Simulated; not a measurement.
## SnS: the change of energy less free atoms and pressure with volume scale

Periodic Kohn-Sham DFT of a crystal at fixed atoms, scaled to volume_scale times the given cell; pressure positive in compression, energy less spherical unpolarised free atoms, largest_vzz the field gradient of largest size among the nuclei. The results are calculated, by an electronic-structure code.

The cell before it is scaled or strained (space group Fm-3m, No. 225):
```
cell vectors (Å)
   0.0000     2.9000     2.9000
   2.9000     0.0000     2.9000
   2.9000     2.9000     0.0000
atoms (fractions of the cell vectors)
Sn  0.50000  0.50000  0.50000
S   0.00000  0.00000  0.00000
```

Settings of every row: method all-electron LAPW; functional PBEsol; relativity scalar; k mesh 9x9x9; filling fermi-dirac; smearing width 0.03 eV; basis error target 0.5 meV/atom; nucleus gaussian.

Atom start moment: 0 on all atoms.

Limits: small gap, it may come from the mesh.

```
row  volume scale  V (Å³/atom)  energy less free atoms (eV/atom)  pressure (GPa)
  1          0.94       22.926                           -4.7307           2.153
  2          0.96       23.413                           -4.7351           0.737
  3          0.98       23.901                                 ?               ?
  4          0.99       24.145                           -4.7341          -1.126
  5             1       24.389                           -4.7319          -1.684
  6          1.01       24.633                            -4.729          -2.213
  7          1.02       24.877                           -4.7252          -2.715
  8          1.04       25.365                           -4.7155          -3.642
  9          1.06       25.852                           -4.7031          -4.476
```

Question: what energy less free atoms and pressure should row 3 give?

Worked fit of energy less free atoms. Take u = (V_r/V)^(2/3) − 1 with V_r = 24.511 Å³ an atom, which is twice the finite (Eulerian) strain; such expansions in the strain, on which the Birch-Murnaghan equation of state is built, carry the rest volume and the bulk modulus. The shown rows have u = 0.04557, 0.03103, 0.01008, 0.00333, -0.0033, -0.00983, -0.02257, -0.03489. Least squares give energy less free atoms = −4.73056 − 0.4474 × u + 9.741 × u² eV/atom; a straight line predicts inner rows, each left out in turn, worse (root mean square 0.0051 against 3.6e-05 eV/atom). All shown rows lie on it to the printed digit. Its lowest point lies at u = 0.0230, or V = 23.69 Å³ an atom, and the curvature there gives the bulk modulus at fixed shape and fractions, B = (4/9)(1 + u)² E″(u)/V = 61.3 GPa. The withheld row has u = 0.01694, so the fit gives −4.73056 − 0.4474 × (0.01694) + 9.741 × (0.01694)² = -4.7353 eV/atom.

The calculation gave -4.7353 eV/atom. The fit meets it to the printed digit.

Worked fit of pressure. Take u = (V_r/V)^(2/3) − 1 with V_r = 24.511 Å³ an atom, which is twice the finite (Eulerian) strain; such expansions in the strain, on which the Birch-Murnaghan equation of state is built, carry the rest volume and the bulk modulus. The shown rows have u = 0.04557, 0.03103, 0.01008, 0.00333, -0.0033, -0.00983, -0.02257, -0.03489. Least squares give pressure = −1.9521 + 79.698 × u + 218.27 × u² + 210 × u³ GPa; a parabola predicts inner rows, each left out in turn, worse (root mean square 0.0033 against 0.00052 GPa). All shown rows lie on it to the printed digit. The pressure vanishes at u = 0.0230, or V = 23.69 Å³ an atom, and there the bulk modulus at fixed shape and fractions is B = −V dP/dV = (2/3)(1 + u) dP/du = 61.4 GPa. The withheld row has u = 0.01694, so the fit gives −1.9521 + 79.698 × (0.01694) + 218.27 × (0.01694)² + 210 × (0.01694)³ = -0.538 GPa.

The calculation gave -0.537 GPa. The fit lies 0.001 GPa (0.015 % of the column's range) below it, one unit of the last digit.

Timing: 9 timed runs behind this (inputs of 2 atoms) took 7.4 to 15 s of wall time each (median 10 s), on one thread of Arm Neoverse V1. Launch command: `dft run input.yaml --threads 1 --pin off --max-ram 3072MiB --backend cpu --events-out ev --progress --plain --runs-dir out`. The hosts were shared, and the program was a development build.
